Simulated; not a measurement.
The calculation used DFT PBE, scalar-relativistic, plane waves, PAW.

Structure of NbRu3:

```xyz
4
Lattice="3.8939 0.0000 0.0000 0.0000 3.8939 0.0000 0.0000 0.0000 3.8939" Properties=species:S:1:pos:R:3 pbc="T T T"
Nb    0.0000    0.0000    0.0000
Ru    0.0000    1.9470    1.9470
Ru    1.9470    0.0000    1.9470
Ru    1.9470    1.9470    0.0000
```

Plane waves to 420 eV, a k mesh through Γ of 12×12×12 on the computed 4-atom cell and Gaussian smearing (0.10 eV); no spin polarisation.

Levels along Γ–X–M–Γ–R–X | R–M, in eV from the Fermi level, sorted by energy at each point. Points in fractions of the primitive reciprocal vectors: Γ (0.000 0.000 0.000), X (0.000 0.500 0.000), M (0.500 0.500 0.000), R (0.500 0.500 0.500).
```csv
point,"k (1/Å, with 2π)",band 26,band 27,band 28,band 29,band 30,band 31,band 32
Γ,0.000,-1.75,0.45,0.45,1.74,2.25,2.25,2.25
-,0.115,-1.71,0.39,0.47,1.68,1.92,1.92,2.25
-,0.231,-1.60,0.22,0.50,1.22,1.22,1.49,2.25
-,0.346,-1.43,-0.05,0.43,0.43,0.54,1.18,1.85
-,0.461,-1.24,-0.37,-0.34,-0.34,0.50,0.86,0.95
-,0.576,-1.36,-0.71,-0.71,-0.70,0.12,0.18,0.80
-,0.692,-1.99,-0.95,-0.52,-0.52,-0.50,-0.17,0.83
X,0.807,-2.53,-1.05,-0.74,-0.40,-0.40,-0.31,0.85
-,0.922,-2.53,-1.14,-0.99,-0.40,-0.30,-0.19,0.60
-,1.037,-2.52,-1.39,-1.35,-0.39,-0.27,0.04,0.31
-,1.153,-2.52,-1.68,-1.67,-0.37,-0.28,0.02,0.12
-,1.268,-2.52,-1.97,-1.90,-0.39,-0.33,-0.29,-0.01
-,1.383,-2.54,-2.20,-1.99,-0.62,-0.56,-0.31,-0.25
-,1.498,-2.58,-2.37,-1.89,-0.86,-0.79,-0.69,-0.15
M,1.614,-2.57,-2.50,-1.74,-0.95,-0.91,-0.91,-0.11
-,1.777,-2.38,-2.38,-1.84,-0.88,-0.71,-0.44,-0.26
-,1.940,-2.14,-1.88,-1.54,-0.71,-0.61,-0.25,0.29
-,2.103,-1.49,-1.18,-1.06,-0.98,-0.46,0.28,0.82
-,2.266,-1.30,-0.80,-0.30,-0.15,-0.05,0.84,0.92
-,2.429,-1.50,0.15,0.40,0.44,0.70,1.32,1.73
-,2.592,-1.68,0.37,0.44,1.56,1.71,1.71,2.17
Γ,2.755,-1.75,0.45,0.45,1.74,2.25,2.25,2.25
-,2.954,-1.66,0.38,0.38,1.46,1.46,1.52,2.14
-,3.154,-1.47,0.07,0.07,0.24,0.24,0.82,1.18
-,3.353,-1.35,-1.16,-1.16,-0.09,-0.07,0.02,0.02
-,3.553,-1.67,-1.42,-1.42,-0.95,-0.55,-0.42,-0.42
-,3.753,-1.61,-1.13,-1.13,-0.89,-0.72,-0.72,0.07
-,3.952,-1.76,-1.39,-1.39,0.33,0.45,0.45,1.07
R,4.152,-1.84,-1.44,-1.44,1.02,1.58,1.58,1.58
-,4.315,-1.76,-1.46,-1.38,0.52,0.69,0.74,1.17
-,4.478,-1.53,-1.42,-1.16,-0.56,-0.29,-0.11,0.24
-,4.641,-1.41,-1.32,-1.27,-1.17,-1.06,-0.85,-0.24
-,4.804,-1.88,-1.69,-1.40,-0.92,-0.83,-0.74,0.15
-,4.967,-2.21,-1.51,-1.49,-0.66,-0.40,-0.22,0.29
-,5.130,-2.44,-1.22,-1.12,-0.47,-0.30,-0.03,0.38
X,5.293,-2.53,-1.05,-0.74,-0.40,-0.40,-0.31,0.85
R,5.293,-1.84,-1.44,-1.44,1.02,1.58,1.58,1.58
-,5.408,-1.82,-1.47,-1.40,0.76,1.03,1.03,1.28
-,5.524,-1.75,-1.57,-1.27,0.17,0.38,0.38,0.65
-,5.639,-1.61,-1.61,-1.08,-0.51,-0.28,-0.28,-0.05
-,5.754,-1.46,-1.46,-1.20,-0.90,-0.90,-0.82,-0.72
-,5.869,-1.66,-1.66,-1.38,-1.29,-1.12,-1.12,-0.52
-,5.984,-2.19,-2.19,-1.64,-1.10,-0.98,-0.98,-0.24
M,6.100,-2.57,-2.50,-1.74,-0.95,-0.91,-0.91,-0.11
```

Cost: 1 run of about 0.83 core-minutes, on Intel Xeon Platinum 8259CL (Skylake/Cascade Lake) (shared hosts).